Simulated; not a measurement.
# SnS (Fm-3m): exact exchange against the cheap answer (a further series)

An exercise on one series of results from a longer session: the logs are not shown, and one member is left open.

Program: an electronic-structure code. Level of theory: DFT at several levels, plane waves, PAW. These are calculated values, not measurements.

1 further run of the same task is left out (it didn't finish). Runs told in other sessions of the task aren't counted.

## Starting point

The structure is cubic, space group Fm-3m (No. 225). Conventional cell: a = 5.800 Å, b = 5.800 Å, c = 5.800 Å, α = 90.00°, β = 90.00°, γ = 90.00°. Sn (site symmetry m-3m) has 6 S at 2.90 Å in its first shell of neighbours. S (site symmetry m-3m) has 6 Sn at 2.90 Å in its first shell of neighbours.

Coordinates:

```
Sn S
1.0
     0.00000    2.90000    2.90000
     2.90000    0.00000    2.90000
     2.90000    2.90000    0.00000
Sn S
1 1
Direct
  0.50000 0.50000 0.50000
  0.00000 0.00000 0.00000
```

At PBE, an earlier run found 1.30 GPa for this cell of 24.389 Å³/atom (8×8×8 mesh), gap on the mesh 0.63 eV.

All runs below keep this geometry.

Levels to run, all on a 4×4×4 mesh: r²SCAN0; HSE06 form (fraction 0.2); HSE06 form (fraction 0.35, screening 0.5 Å⁻¹). Hardware: 4 threads of Arm Neoverse V2, shared host.

An earlier series ran PBE on this mesh: volume 24.389 Å³/atom, pressure -0.26 GPa, gap on the mesh 0.61 eV.

Set-up of the first run:

Input file input.yaml:

```yaml
crystal:
  lattice:
    - [0.0, 2.9, 2.9]
    - [2.9, 0.0, 2.9]
    - [2.9, 2.9, 0.0]
  atoms:
    - { symbol: Sn, position: [0.5, 0.5, 0.5] }
    - { symbol: S, position: [0.0, 0.0, 0.0] }
basis:
  ecutwfc: 500
  ecutrho_ratio: 4
kpoints:
  mp_grid: { grid: [4, 4, 4] }
hamiltonian:
  xc: r2scan0
scf:
  occupations: { method: gaussian, width: 0.05 }
  n_extra_bands: 9
output:
  forces: true
  stress: true
  eigenvalues: true
  populations: true
  dos: { projected: true, de: 0.02 }
```

Launch:

```console
dft run input.yaml --threads 4 --pin off --max-ram 8192MiB --backend cpu --events-out ev --progress --plain --runs-dir out
```

Steps of the session up to this table: r²SCAN0; HSE06 form (fraction 0.2); HSE06 form (fraction 0.35, screening 0.5 Å⁻¹).

One table of the session follows, with a row left open; its other results are not shown here.

It belongs to the step «The sweep». 

| level | gap on the mesh (eV) | pressure (GPa) |
| --- | --- | --- |
| PBE (earlier series) | 0.61 | -0.3 |
| r²SCAN0 | 0.89 | -2.0 |
| HSE06 form (fraction 0.2) | ? | ? |
| HSE06 form (fraction 0.35, screening 0.5 Å⁻¹) | 0.59 | -1.6 |

Estimate the missing values for HSE06 form (fraction 0.2).

The run gave: gap on the mesh (eV): 0.55; pressure (GPa): -1.4. In the column «gap on the mesh (eV)» it is the lowest.

Against 0.61 eV at PBE, the runs with exact exchange give 0.55 (HSE06 form (fraction 0.2)) to 0.89 eV (r²SCAN0). The cutoffs differ: 500 eV for r²SCAN0, 420 eV otherwise. Gaps are over this coarse mesh alone, and total energies of different levels can't be compared. The program warned that the SCF threshold is loose for the stress of this hybrid run.

Caveats from the session: Warnings in the runs' records: stress scf threshold loose, stress exchange threshold loose.

Cost: 5 timed runs behind this (inputs of 2 atoms) needed 0.31 to 5.4 s of wall time each (median 4 s), on 4 threads of Arm Neoverse V2. Among them: PBE single point (2 runs), 0.31 to 0.44 s each; r2SCAN0 single point, 5.4 s. The times give a sense of scale, and aren't a controlled comparison. The machines were shared with other jobs. The program was a development build.
